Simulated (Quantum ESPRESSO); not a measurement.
# Mo2C (P-3m1) in Quantum ESPRESSO: reference runs, part 2 of 2

Quantum ESPRESSO 7.5.

### Step 3. Single point, PBE (atoms moved at random, drawn with an rms of 0.05 Å)

pw.in

```
&CONTROL
  calculation = 'scf'
  prefix = 'pwscf'
  outdir = './tmp'
  pseudo_dir = './pseudo'
  tprnfor = .true.
  tstress = .true.
  disk_io = 'nowf'
/
&SYSTEM
  ibrav = 0
  nat = 3
  ntyp = 2
  ecutwfc = 60
  ecutrho = 440
  nbnd = 24
  occupations = 'smearing'
  smearing = 'fd'
  degauss = 0.00367493
/
&ELECTRONS
  conv_thr = 6d-10
  electron_maxstep = 120
  mixing_beta = 0.5
/
ATOMIC_SPECIES
Mo    95.9500 Mo_ONCV_PBE-1.0.oncvpsp.upf
C     12.0110 C.pbe-n-kjpaw_psl.1.0.0.UPF
CELL_PARAMETERS angstrom
   3.0560497016    0.0000000000    0.0000000000
  -1.5280248508    2.6466166768    0.0000000000
   0.0000000000    0.0000000000    4.6389568500
ATOMIC_POSITIONS crystal
Mo     0.6639870000    0.3257020000    0.7590580000
Mo     0.3336590000    0.6743010000    0.2460600000
C      0.0101580000    0.0132040000    0.5004870000
K_POINTS automatic
10 10 6 0 0 0
```

Potentials or basis: SSSP 1.3 efficiency PBE.

The run is started by

```sh
OMP_NUM_THREADS=1 pw.x -in pw.in > pw.out
```

pw.out:

```text
This program is part of the open-source Quantum ESPRESSO suite
     for quantum simulation of materials; please cite
         "P. Giannozzi et al., J. Phys.:Condens. Matter 21 395502 (2009);
         "P. Giannozzi et al., J. Phys.:Condens. Matter 29 465901 (2017);
         "P. Giannozzi et al., J. Chem. Phys. 152 154105 (2020);
     in publications or presentations arising from this work. More details at

     file C.pbe-n-kjpaw_psl.1.0.0.UPF: wavefunction(s)  2S 2P renormalized

     G-vector sticks info
     --------------------
     sticks:   dense  smooth     PW     G-vecs:    dense   smooth      PW
     Sum        1015     559    163                39473    15901    2621

     Using Slab Decomposition

     bravais-lattice index     =            0
     lattice parameter (alat)  =       5.7751  a.u.
     unit-cell volume          =     253.2027 (a.u.)^3
     number of atoms/cell      =            3
     number of atomic types    =            2
     number of electrons       =        32.00
     number of Kohn-Sham states=           24
     kinetic-energy cutoff     =      60.0000  Ry
     charge density cutoff     =     440.0000  Ry
     scf convergence threshold =      6.0E-10
     mixing beta               =       0.5000
     number of iterations used =            8  plain     mixing
     Exchange-correlation= SLA  PW   PBX  PBC
                           (   1   4   3   4   0   0   0)

     celldm(1)=   5.775097  celldm(2)=   0.000000  celldm(3)=   0.000000
     celldm(4)=   0.000000  celldm(5)=   0.000000  celldm(6)=   0.000000

     crystal axes: (cart. coord. in units of alat)
               a(1) = (   1.000000   0.000000   0.000000 )
               a(2) = (  -0.500000   0.866025   0.000000 )
               a(3) = (   0.000000   0.000000   1.517959 )

     reciprocal axes: (cart. coord. in units 2 pi/alat)
               b(1) = (  1.000000  0.577350 -0.000000 )
               b(2) = (  0.000000  1.154701  0.000000 )
               b(3) = (  0.000000 -0.000000  0.658780 )

     PseudoPot. # 1 for Mo read from file:
     Mo_ONCV_PBE-1.0.oncvpsp.upf
     Pseudo is Norm-conserving, Zval = 14.0
     Generated using ONCVPSP code by D. R. Hamann
     Using radial grid of 1526 points,  6 beta functions with:
                l(1) =   0
                l(2) =   0
                l(3) =   1
                l(4) =   1
                l(5) =   2
                l(6) =   2

     PseudoPot. # 2 for C  read from file:
     C.pbe-n-kjpaw_psl.1.0.0.UPF
     Pseudo is Projector augmented-wave + core cor, Zval =  4.0
     Generated using "atomic" code by A. Dal Corso  v.5.1
     Shape of augmentation charge: PSQ
     Using radial grid of 1073 points,  4 beta functions with:
                l(1) =   0
                l(2) =   0
                l(3) =   1
                l(4) =   1
     Q(r) pseudized with 0 coefficients

     atomic species   valence    mass     pseudopotential
     Mo               14.00    95.95000     Mo( 1.00)
     C                 4.00    12.01100     C ( 1.00)

     No symmetry found

   Cartesian axes

     site n.     atom                  positions (alat units)
         1        Mo     tau(   1) = (   0.5011360   0.2820662   1.1522186  )
         2        Mo     tau(   2) = (  -0.0034915   0.5839618   0.3735089  )
         3        C      tau(   3) = (   0.0035560   0.0114350   0.7597185  )

     number of k points=   304  Fermi-Dirac smearing, width (Ry)=  0.0037

     Number of k-points >= 100: set verbosity='high' to print them.

     Dense  grid:    39473 G-vectors     FFT dimensions: (  40,  40,  60)

     Smooth grid:    15901 G-vectors     FFT dimensions: (  30,  30,  45)

     Initial potential from superposition of free atoms

     starting charge      31.9980, renormalised to      32.0000
     Starting wfcs are   24 randomized atomic wfcs

     Self-consistent Calculation

     iteration #  1     ecut=    60.00 Ry     beta= 0.50
     Davidson diagonalization with overlap
     ethr =  1.00E-02,  avg # of iterations =  4.1

     total energy              =    -292.52718248 Ry
     estimated scf accuracy    <       0.52186181 Ry

     iteration #  2     ecut=    60.00 Ry     beta= 0.50
     Davidson diagonalization with overlap
     ethr =  1.63E-03,  avg # of iterations =  2.0

     total energy              =    -292.64988435 Ry
     estimated scf accuracy    <       0.56062463 Ry

     iteration #  3     ecut=    60.00 Ry     beta= 0.50
     Davidson diagonalization with overlap
     ethr =  1.63E-03,  avg # of iterations =  2.0

     total energy              =    -292.74634639 Ry
     estimated scf accuracy    <       0.00814431 Ry

     iteration #  4     ecut=    60.00 Ry     beta= 0.50
     Davidson diagonalization with overlap
     ethr =  2.55E-05,  avg # of iterations =  3.0

     total energy              =    -292.74657465 Ry
     estimated scf accuracy    <       0.01637250 Ry

     iteration #  5     ecut=    60.00 Ry     beta= 0.50
     Davidson diagonalization with overlap
     ethr =  2.55E-05,  avg # of iterations =  1.1
[... 15 lines left out ...]
     total energy              =    -292.74861913 Ry
     estimated scf accuracy    <       0.00000248 Ry

     iteration #  8     ecut=    60.00 Ry     beta= 0.50
     Davidson diagonalization with overlap
     ethr =  7.74E-09,  avg # of iterations =  1.4

     total energy              =    -292.74861942 Ry
     estimated scf accuracy    <       0.00000009 Ry

     iteration #  9     ecut=    60.00 Ry     beta= 0.50
     Davidson diagonalization with overlap
     ethr =  2.84E-10,  avg # of iterations =  2.0

     total energy              =    -292.74861944 Ry
     estimated scf accuracy    <          8.8E-09 Ry

     iteration # 10     ecut=    60.00 Ry     beta= 0.50
     Davidson diagonalization with overlap
     ethr =  2.74E-11,  avg # of iterations =  2.0

     End of self-consistent calculation

     Number of k-points >= 100: set verbosity='high' to print the bands.

     the Fermi energy is    19.9880 ev

!    total energy              =    -292.74861944 Ry
     estimated scf accuracy    <          1.2E-10 Ry
     smearing contrib. (-TS)   =      -0.00108819 Ry
     internal energy E=F+TS    =    -292.74753126 Ry

     The total energy is F=E-TS. E is the sum of the following terms:
     one-electron contribution =     -42.55019311 Ry
     hartree contribution      =      40.09965830 Ry
     xc contribution           =     -35.91747413 Ry
     ewald contribution        =    -248.20554259 Ry
     one-center paw contrib.   =      -6.17397973 Ry

     convergence has been achieved in  10 iterations

     Forces acting on atoms (cartesian axes, Ry/au):

     atom    1 type  1   force =     0.00115863    0.01674343   -0.03235363
     atom    2 type  1   force =     0.00676281    0.00071137    0.02761614
     atom    3 type  2   force =    -0.00792144   -0.01745480    0.00473750

     Total force =     0.050271     Total SCF correction =     0.000039

     Computing stress (Cartesian axis) and pressure

          total   stress  (Ry/bohr**3)                   (kbar)     P=       -2.15
  -0.00005848  -0.00001073  -0.00002833           -8.60       -1.58       -4.17
  -0.00001073  -0.00010319   0.00007582           -1.58      -15.18       11.15
  -0.00002833   0.00007582   0.00011790           -4.17       11.15       17.34

=------------------------------------------------------------------------------=
   JOB DONE.
=------------------------------------------------------------------------------=
```

Wall time 2.9 min (1 thread of Arm Neoverse V2, shared host); peak memory 0.29 GiB.

Results:

- Free energy: -3983.0479 eV
- Pressure: -0.2 GPa
- Largest force: 0.937 eV/Å
- Band gap on the k mesh: none (metal or under the smearing width)

Forces in eV/Å, atoms in the order of the input:
```
Mo   0.030  0.430 -0.832
Mo   0.174  0.018  0.710
C   -0.204 -0.449  0.122
```

Stress tensor (GPa, compression positive):
```
-0.86 -0.16 -0.42
-0.16 -1.52  1.12
-0.42  1.12  1.73
```

Levels at points of the mesh, in eV from the Fermi level:
| k point | band 13 | band 14 | band 15 | band 16 | band 17 | band 18 | band 19 | band 20 |
| --- | --- | --- | --- | --- | --- | --- | --- | --- |
| (0.00, 0.00, 0.00) | -2.48 | -1.36 | -1.28 | -1.19 | -1.00 | -0.88 | 0.28 | 0.55 |
| (0.00, 0.00, -0.50) | -2.87 | -2.05 | -2.02 | -1.79 | 0.79 | 0.87 | 1.22 | 1.29 |
| (0.00, -0.50, 0.00) | -4.78 | -2.69 | -1.24 | 1.20 | 2.05 | 2.45 | 2.51 | 2.93 |
| (0.00, -0.50, -0.50) | -3.45 | -1.80 | -1.55 | -0.56 | 0.53 | 1.63 | 2.01 | 2.72 |
| (0.50, -0.50, 0.00) | -4.79 | -2.71 | -1.09 | 1.25 | 1.95 | 2.27 | 2.55 | 3.01 |
| (-0.50, 0.00, 0.00) | -4.79 | -2.70 | -1.15 | 1.23 | 2.01 | 2.31 | 2.51 | 2.99 |
| (0.50, -0.50, -0.50) | -3.46 | -1.86 | -1.47 | -0.58 | 0.29 | 1.62 | 2.02 | 2.73 |
| (-0.50, 0.00, -0.50) | -3.46 | -1.84 | -1.50 | -0.56 | 0.37 | 1.62 | 2.02 | 2.71 |
